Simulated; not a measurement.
# Debugging a calculation of Ga2AsP

The input below was meant for crystalline Ga2AsP, with r2SCAN, plane waves and PAW.

```yaml
crystal:
  lattice:
    - [1.965109438, 1.134556463, 6.4172648725]
    - [-1.965109438, 1.134556463, 6.4172648725]
    - [0.0, -2.2691129261, 6.4172648725]
  atoms:
    - { symbol: Ga, position: [0.9975557, 0.9975557, 0.9975557] }
    - { symbol: Ga, position: [0.50249104, 0.50249104, 0.50249104] }
    - { symbol: P, position: [0.62501978, 0.62501978, 0.62501978] }
    - { symbol: As, position: [0.12493347, 0.12493347, 0.12493347] }
basis:
  ecutwfc: 500
kpoints:
  mp_grid: { grid: [12, 12, 12] }
hamiltonian:
  xc: r2scan
  hubbard: { sites: [{ species: Fe, l: d, u_eff: 4.0 }] }
scf:
  occupations: { method: gaussian, width: 0.02 }
output:
  forces: true
  stress: true
  eigenvalues: true
```

Command:

```bash
dft run input.yaml --threads 1 --pin off --max-ram 2560MiB --backend cpu --events-out ev --progress --plain --runs-dir out
```

The program printed:

```text
Error: inconsistent input (hamiltonian.hubbard.sites[].species, crystal.atoms): hamiltonian.hubbard: Fe is not a species of this cell
```

Problem. Why did this happen?

Solution. The fault is a Hubbard U on a species that isn't in the cell. The entry names no atom of the cell. The cure is the entry removed.

Fix:

```diff
 hamiltonian:
-  hubbard: { sites: [{ species: Fe, l: d, u_eff: 4.0 }] }
```

With the mended input the run converges and gives a pressure of 0.02 GPa, a largest force of 0.017 eV/Å, a gap on the mesh of 1.46 eV.

Time of the mended run: 2.2 min on 1 thread of AMD EPYC 7R43 64-Core Processor (Zen 3), with other jobs on the host, peak memory 0.89 GiB.